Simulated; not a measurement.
## How KCl relaxes around defects on Cl sites

Host: KCl (rock salt type, Fm-3m), a cell from the COD. Each run holds one defect in a supercell and relaxes the ions at the host's lattice; DFT with the program (plane waves and PAW, scalar-relativistic, PBE). Charged cells have a uniform background.

| defect | cell charge | atoms in the cell | neighbours in the host (Å) | after relaxing (Å) | change (%) | gap on the mesh (eV) | absolute moment (μB) |
| --- | --- | --- | --- | --- | --- | --- | --- |
| vacancy | 0 | 53 | 6 K at 3.15 | 3.15 | -0.0 | 0.4 | 1.0 |
| H for Cl | 0 | 54 | 6 K at 3.15 | 3.03 | -3.6 | 3.6 | run without spin |
| S for Cl | -1 | 54 | 6 K at 3.15 | 3.02 | -4.0 | 2.4 | run without spin |
| Se for Cl | -1 | 54 | 6 K at 3.15 | ? | ? | ? | run without spin |

**Question.** Estimate the withheld values for Se for Cl (-1).

**Answer.** after relaxing (Å): 3.10; change (%): -1.5; gap on the mesh (eV): 2.3. The neighbours move inwards for H for Cl, S for Cl (-1) and Se for Cl (-1). The widest shell is that of vacancy (-0.0 %), the tightest that of S for Cl (-1) (-4.0 %).

The perfect cells hold 54 atoms, so the defects feel their images. The atoms started on their sites, so minima off the site may be missed. Runs in which the defect rebuilt its surroundings (a neighbour moved by more than 0.75 Å, or the shell split) are left out, so the table shows the tamer cases.

Time and hardware: 4 timed runs behind this (inputs of 53 to 54 atoms) took 81 s to 2.4 min of wall time each, on 4 threads of Arm Neoverse V2. Launch command of the longest: `dft run input.yaml --threads 4 --pin off --max-ram 10240MiB --backend cpu --events-out ev --progress --plain --runs-dir out`. The machines were shared, and the program was a development build.
